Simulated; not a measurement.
# CdCl$_{2}$ (R-3m)

All numbers below come from an electronic-structure code, DFT r2SCAN, scalar-relativistic, plane waves, PAW.

Cutoff 500 eV; k points 9×9×9 on the computed 3-atom cell (Γ-centred); Gaussian smearing, width 0.02 eV; no spin polarisation.

The structure is relaxed at this level of theory with its symmetry kept. Whether it is the stable form of this composition wasn't checked.

```
Cd Cl
1.0
     1.93050    1.11457    6.06494
    -1.93050    1.11457    6.06494
     0.00000   -2.22914    6.06494
Cd Cl
1 2
Direct
  0.00000 0.00000 0.00000
  0.25474 0.25474 0.25474
  0.74526 0.74526 0.74526
```

| Property | Result |
| --- | --- |
| Space group | R-3m (No. 166) |
| Volume per atom | 26.10 Å³ |
| Formation energy from the elements' standard states (uncorrected) | -1.378 eV/atom |
| Generalised Kohn–Sham band gap | 4.22 eV, indirect from F to Γ |
| Löwdin character of the top 1 eV of the valence band | Cl 3p 95 % |
| Löwdin character of the lowest 1 eV of the conduction band | Cd 5s 65 %, Cl 3p 23 %, Cl 3s 10 % |
| Electron masses at the edge by Cartesian direction of the standard setting (m_e; degenerate bands sorted by energy; no spin-orbit coupling) | x: 0.38; y: 0.38; z: 0.47 |
| Hole masses at the edge by Cartesian direction of the standard setting (m_e; degenerate bands sorted by energy; no spin-orbit coupling) | x: 2.3; y: 2.7; z: 0.93 |
| Bader charges (e) | Cd (1 in the cell) 1.22, Cl (2 in the cell) -0.61 |

Each cell of CdCl2 holds layers, and where no dispersion correction was added their binding is poorly described.

Cost: 8 runs of about 5.3 core-minutes in all, on Intel Xeon Platinum 8559C (Emerald Rapids) (shared hosts).